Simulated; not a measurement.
# Relativistic treatment of TiAu

```
Ti Au
1.0
     3.27894    0.00000    0.00000
     0.00000    3.27894    0.00000
     0.00000    0.00000    3.27894
Ti Au
1 1
Cartesian
  1.6395 1.6395 1.6395
  0.0000 0.0000 0.0000
```

Atoms are numbered in the order listed.

The cell is the one relaxed in the Materials Project (mp-11259), not relaxed further here; entries there can be hypothetical.

Other magnetic orders may lie lower; this is the state that the run reached.

One fixed cell is solved with PBEsol by LAPW (all electrons) under different relativistic treatments. Pressure is positive in compression.

The runs use a Γ-centred 10×10×10 k mesh, Fermi–Dirac smearing of 0.03 eV, basis error target 0.5 meV/atom, spin-polarised from start moments Ti1 1 μB.

| setting | P (GPa) |
| --- | --- |
| scalar-relativistic | -6.60 |
| non-relativistic | ? |
| with spin–orbit coupling | ? |
| scalar-relativistic, inner shells corrected to Dirac | -6.54 |

Question: What belongs in the row "with spin–orbit coupling", column "P (GPa)"?

Answer: -7.61.

Question: Give the missing entry: row "non-relativistic", column "P (GPa)".

Answer: 8.69.

Cost: 4 timed runs behind this (inputs of 2 atoms) needed 55 s to 16 min of wall time each, on one thread of Arm Neoverse V1 (where recorded). Some hosts were shared, so the times are rough. The program was a development build.
